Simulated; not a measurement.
Input and command of a plane-wave DFT calculation:

```yaml
crystal:
  lattice:
    - [2.1144150349, 1.2207580896, 6.9005105933]
    - [-2.1144150349, 1.2207580896, 6.9005105933]
    - [0.0, -2.4415161791, 6.9005105933]
  atoms:
    - { symbol: In, position: [0.624858, 0.624858, 0.624858] }
    - { symbol: Ga, position: [0.124789, 0.124789, 0.124789] }
    - { symbol: As, position: [0.00475, 0.00475, 0.00475] }
    - { symbol: As, position: [0.495604, 0.495604, 0.495604] }
basis:
  ecutwfc: 420
kpoints:
  mp_grid: { grid: [6, 6, 6] }
hamiltonian:
  xc: pbe
scf:
  occupations: { method: gaussian, width: 0.4 }
output:
  forces: true
  stress: true
  eigenvalues: true
```

```bash
dft run input.yaml --threads 1 --pin off --max-ram 2560MiB --backend cpu --events-out ev --progress --plain --runs-dir out
```

Processor: Arm Neoverse V1, 1 thread, on a host shared with other jobs.

Question: Estimate time, memory and problem size.

Answer: About 14 s on 1 thread of Arm Neoverse V1 (shared host), peak memory 0.39 GiB. It solves 34 bands at 32 k points (the mesh reduced by the symmetry that the task leaves, which can be less than the crystal's) with about 2093 plane waves, in 10 SCF iterations.
